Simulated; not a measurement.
From the elastic tensor of LiPd at 10 GPa (stress–strain coefficients) to moduli and sound speeds

These are results of DFT LDA, scalar-relativistic, plane waves, PAW, not measurements. Cutoff 420 eV, 14×14×14 k-points (Γ-centred), Fermi-Dirac smearing of 0.15 eV. No spin polarisation.

It takes space group Pm-3m (No. 221, cubic). The conventional cell has a = 2.815 Å, b = 2.815 Å, c = 2.815 Å, α = 90.00°, β = 90.00°, γ = 90.00°. Li (site symmetry m-3m) has 8 Pd at 2.44 Å as nearest neighbours. Pd (site symmetry m-3m) is surrounded by 8 Li at 2.44 Å.

In a metal, frequencies and elastic constants depend on the k mesh and the smearing, soft modes and shear constants most. Other phases may be more stable at this pressure.

Relaxed-ion constants (GPa, on the Cartesian axes of the calculation):
```
194.5 120.0 120.0   0.0   0.0   0.0
120.0 194.5 120.0   0.0   0.0   0.0
120.0 120.0 194.5   0.0   0.0   0.0
  0.0   0.0   0.0  63.4   0.0   0.0
  0.0   0.0   0.0   0.0  63.4   0.0
  0.0   0.0   0.0   0.0   0.0  63.4
```

Density 8.437 g/cm³; 2 atoms in 22.31 Å³.

The values that follow are for a polycrystal of randomly turned grains, by Hill's mean where one number stands.

With S = C⁻¹: B_V = (C11+C22+C33+2(C12+C13+C23))/9, G_V = (C11+C22+C33−C12−C13−C23+3(C44+C55+C66))/15, 1/B_R = S11+S22+S33+2(S12+S13+S23), 15/G_R = 4(S11+S22+S33−S12−S13−S23)+3(S44+S55+S66); Hill is their mean. Then v_l = √((B+4G/3)/ρ), v_t = √(G/ρ), v_m = [(2/v_t³+1/v_l³)/3]^(−1/3) and Θ = (ħ/k_B)·v_m·(6π²n/V)^(1/3) for n atoms in the volume V; E = 9BG/(3B+G), ν = (3B−2G)/(2(3B+G)) and A^U = 5G_V/G_R + B_V/B_R − 6.

* Bulk modulus, Voigt / Reuss / Hill: 144.8 / 144.8 / 144.8 GPa
* Shear modulus, Voigt / Reuss / Hill: 52.9 / 49.5 / 51.2 GPa
* Young's modulus: 137 GPa
* Poisson ratio: 0.342
* Pugh ratio B/G: 2.83
* Universal anisotropy index: 0.35
* Longitudinal and transverse sound speeds: 5026 and 2464 m/s
* Debye temperature from the mean sound speed: 369 K

Cost: 1 run of about 1.3 core-minutes, on Arm Neoverse N1 (shared hosts).